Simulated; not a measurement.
# Charge transition levels of the Si on the Al site in AlAs, term by term

Method: DFT PBE, scalar-relativistic, plane waves, PAW. Settings: 420 eV cutoff, 2×2×2 k-mesh, shifted by half a step, Gaussian smearing of 0.01 eV, collinear spin in charge 0 alone.

Host crystal, relaxed:

```
CELL_PARAMETERS angstrom
0.00000 2.86396 2.86396
2.86396 0.00000 2.86396
2.86396 2.86396 0.00000
ATOMIC_POSITIONS crystal
Al 0.00000 0.00000 0.00000
As 0.75000 0.75000 0.75000
```

The Si on the Al site was set at (0.000, 0.000, 0.000) of the host cell, in a supercell of 32 sites (752 Å³), relaxed at fixed cell in each charge q. The host's Kohn–Sham gap is 1.50 eV and its static dielectric constant 11.6 (mean). For each charge: the supercell's free energy over the neutral one with q electrons exchanged at the valence band top, F(q) − F(0) + qE_v; the image-charge term; and the term that aligns the potential far from the defect with the host's.

```json
{"q": "+1", "F(q) − F(0) + qE_v (eV)": "-1.697", "image charge (eV)": "0.198", "alignment (eV)": "-0.018"}
{"q": "0", "F(q) − F(0) + qE_v (eV)": "0.000", "image charge (eV)": "0.000", "alignment (eV)": "0.000"}
{"q": "-1", "F(q) − F(0) + qE_v (eV)": "1.693", "image charge (eV)": "0.198", "alignment (eV)": "-0.121"}
```

**Question.** Add the terms and find the levels between neighbouring charges, ε(q/q′) = [A(q′) − A(q)]/(q − q′), with and without the two corrections.

**Answer.** A(q): -1.517 eV for +1, 0.000 eV for 0, 1.770 eV for -1.
```
 level corrected (eV over E_v) uncorrected (eV)
(+1/0)                     1.52              1.70
(0/-1)                     1.77              1.69
```

As a check, a point charge in a simple cubic cell of this volume has q²αe²/(2εL) = 0.194 q² eV (e² = 14.40 eV Å, α = 2.837, L = 9.09 Å); the shape of the real cell can change it somewhat. The term grows as q², so it pushes donor levels down and acceptor levels up. The program doubts the alignment for q = +1, -1, so levels beside it are uncertain by about that term.

**Question.** Which of these charges is lowest with the Fermi level at the valence band top, at mid-gap and at the conduction band bottom?

**Answer.** The line A(q) + qE_F that lies lowest gives the charge: +1 at E_F = 0.00 eV, +1 at E_F = 0.75 eV, +1 at E_F = 1.50 eV. (+1/0) and (0/-1) fall outside this Kohn–Sham gap, so the change of charge isn't reached within it; the real gap is usually wider and may hold a localised level, while a level that comes from a carrier in the host's bands only marks the band edge and moves with it. In charge 0 the cell has partly filled levels, from a carrier spread over the host's bands, a defect level that the small cell broadens into a band, or a degenerate defect level that the symmetric start can't split, so the levels beside it are doubtful. In charge -1 the extra carrier may sit in the host's bands, sampled away from their edge; a term of -0.22 eV would put the level beside it at that edge (it also undoes corrections that don't apply to a spread carrier) and isn't included above. Without the alignment that the program doubts, the level (+1/0) would lie at 1.50 eV, inside the gap, so these runs don't decide whether the defect changes charge there. Charges beyond those computed could lie lower near the band edges.

**Question.** The neutral defect forms at 1.94 eV with atoms taken from and returned to the elements. What are the formation energies at those three Fermi levels, and what share of sites would hold the defect at 1200 K with E_F at mid-gap, if the host still stood at that temperature?

**Answer.** E_f = E_f(0) + A(q) + qE_F = 0.43, 1.18, 1.93 eV. In the dilute limit the share is exp(−E_f/k_BT) = exp(−1.178/0.1034) = 1.1×10⁻⁵, leaving out degeneracy and vibrational entropy. Both elements stand at their elemental potentials, a limit that the host or competing compounds often put out of reach. The small cell and the narrow Kohn–Sham gap leave errors of tenths of an eV or more, which change the share by orders of magnitude.

Time and hardware: 7 of the runs behind this took 1.4 s to 1.9 min of wall time each (median 16 s), on 1 to 4 threads of Arm Neoverse V1 (where recorded). Among them: PBE single point, 13 s on 4 threads; PBE relaxation (3 runs), 33 s to 1.9 min each on 4 threads. Launch command of the longest: `dft run input.yaml --threads 4 --pin off --max-ram 6144MiB --backend cpu --events-out ev --progress --plain --runs-dir out`. The times give a sense of scale, and aren't a controlled comparison. Some machines were shared with other jobs. The program was a development build.
